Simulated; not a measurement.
Runs of the program on Al2O3. Symmetry: R-3, No. 148, trigonal system. The conventional cell has a = 4.798 Å, b = 4.798 Å, c = 13.388 Å, α = 90.00°, β = 90.00°, γ = 120.00°. Around Al (site symmetry 3) lie 6 O at 1.83 to 2.00 Å. Around Al (site symmetry -3) lie 6 O at 1.92 Å. Al (site symmetry -3) has 6 O at 1.91 Å as nearest neighbours. O (site symmetry 1) has 4 Al at 1.83 to 2.00 Å as nearest neighbours. Measurements of this composition are mostly on another form, of space group No. 167.

```csv
task,level,cell,cutoff (eV),points for each segment of the path,gap on the mesh (eV),pressure (GPa),relaxed volume (Å³/atom)
relaxation of cell and atoms,LDA,relaxed,420,-,(a),0.0,8.74
band structure,r2SCAN,as given,500,10,6.94,(c),-
relaxation of cell and atoms,PBEsol,relaxed,420,-,5.83,0.0,9.00
relaxation of cell and atoms,PBE,relaxed,420,-,5.66,0.0,(b)
relaxation of cell and atoms,r2SCAN,relaxed,500,-,6.90,0.0,8.92
```

Alike in all rows: potentials or basis built-in PAW; no spin polarisation; k mesh 7 × 7 × 7; smearing fermi-dirac 0.05 eV.

Q: Fill in the values left out.

A: (a) 6.18; (b) 9.21; (c) 0.8.

Caveats: odd divisions of the mesh miss points on the zone boundary, where band edges often lie, so the gap on the mesh can be too wide (some runs); the plane-wave basis is chosen anew once the cell has moved, so the energies of steps on either side of that aren't comparable (some runs); the PAW data sets come from PBE, with cores solved anew for the run's functional, which leaves a small shift of forces and pressure (some runs).

A k mesh can miss the band edges.

Wall times with 10 atoms in the input: r2SCAN band structure, 24 s; LDA cell relaxation, 36 s; PBE cell relaxation, 43 s; PBEsol cell relaxation, 44 s; r2SCAN cell relaxation, 62 s. They ran on 4 threads of Intel Xeon at 2.5 GHz (Skylake/Cascade Lake). Launch command: `dft run input.yaml --threads 4 --pin off --max-ram 11264MiB --backend cpu --events-out ev --progress --plain --runs-dir out`. This isn't a like-for-like benchmark. The hosts were shared, and the program was a development build.
